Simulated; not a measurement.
# Zr2Ir (I4/mcm): equation of state

The task here is to estimate one member of a computed series from the others.

Method: DFT r²SCAN, scalar-relativistic, plane waves, PAW.

## The starting structure

It takes space group I4/mcm (No. 140, tetragonal). Conventional cell: a = 6.503 Å, b = 6.503 Å, c = 5.779 Å, α = 90.00°, β = 90.00°, γ = 90.00°. Zr (site symmetry m2m) has 4 Ir at 2.80 Å and 3 Zr at 3.19 to 3.21 Å as nearest neighbours. Ir (site symmetry 422) has 8 Zr at 2.80 Å and 2 Ir at 2.89 Å as nearest neighbours.

As a file:

```cif
data_structure
_symmetry_space_group_name_H-M 'I4/mcm'
_symmetry_Int_Tables_number 140
_cell_length_a 6.5031
_cell_length_b 6.5031
_cell_length_c 5.7788
_cell_angle_alpha 90.000
_cell_angle_beta 90.000
_cell_angle_gamma 90.000
_cell_volume 244.39
loop_
_atom_site_label
_atom_site_type_symbol
_atom_site_symmetry_multiplicity
_atom_site_Wyckoff_symbol
_atom_site_fract_x
_atom_site_fract_y
_atom_site_fract_z
_atom_site_occupancy
Zr1 Zr 8 h 0.17366 0.67366 0.00000 1
Ir1 Ir 4 a 0.00000 0.00000 0.75000 1
```

An earlier run at r²SCAN left this cell at 20.366 Å³/atom and -0.01 GPa (10×10×10 mesh).

Volume factors to run: 0.980, 1.020, 0.960, 1.040.

Set-up of the first run:

Contents of input.yaml:

```yaml
crystal:
  lattice:
    - [-3.2297343699, 3.2297343699, 2.8700046194]
    - [3.2297343699, -3.2297343699, 2.8700046194]
    - [3.2297343699, 3.2297343699, -2.8700046194]
  atoms:
    - { symbol: Zr, position: [0.6736611042, 0.1736611042, 0.8473222084] }
    - { symbol: Zr, position: [0.3263388958, 0.8263388958, 0.1526777916] }
    - { symbol: Zr, position: [0.8263388958, 0.6736611042, 0.5] }
    - { symbol: Zr, position: [0.1736611042, 0.3263388958, 0.5] }
    - { symbol: Ir, position: [0.75, 0.75, 0.0] }
    - { symbol: Ir, position: [0.25, 0.25, 0.0] }
basis:
  ecutwfc: 500
  ecutrho_ratio: 4
kpoints:
  mp_grid: { grid: [10, 10, 10] }
hamiltonian:
  xc: r2scan
scf:
  occupations: { method: gaussian, width: 0.05 }
output:
  forces: true
  stress: true
  eigenvalues: true
relax:
  f_tol: 0.01
  max_steps: 40
  cell: { stress_tol: 0.1, fix: [volume] }
```

Started as:

```
> dft run input.yaml --threads 4 --pin off --max-ram 10240MiB --backend cpu --events-out ev --progress --plain --runs-dir out
```

Steps of the session up to this table: At 0.980 of the relaxed volume; Scaling the volume by 1.020; Volume × 0.960; Volume × 1.040.

One of the session's tables, all rows but one given; the rest of the session is left out.

It belongs to the step «Energy and pressure against volume». 

| volume (Å³/atom) | energy (meV/atom) | pressure (GPa) |
| --- | --- | --- |
| 19.551 | 14.58 | 5.91 |
| 19.958 | 3.56 | 2.84 |
| 20.366 | 0.00 | -0.01 |
| 20.773 | ? | ? |
| 21.180 | 13.24 | -5.13 |

Estimate the missing values for volume (Å³/atom) = 20.773.

Worked estimate for «energy (meV/atom)». A straight line through the neighbours (20.366, 0.00) and (21.180, 13.24) gives 0.00 + (13.24 − 0.00) × (20.773 − 20.366) / (21.180 − 20.366) = 6.62; a parabola fitted to 3 rows on both sides gives 3.23.

**Answer.** energy (meV/atom): 3.32; pressure (GPa): -2.65. In «energy (meV/atom)» the line misses by +3.30 and the parabola by -0.09.

Wall time of the runs with 6 atoms in the input, where recorded: r2SCAN fixed-volume relaxation (4 runs), 64 to 68 s each; r2SCAN single point, 83 s. They ran on 4 threads of Arm Neoverse V2. Each time covers all that its run computed. The hosts were shared, and the program was a development build.
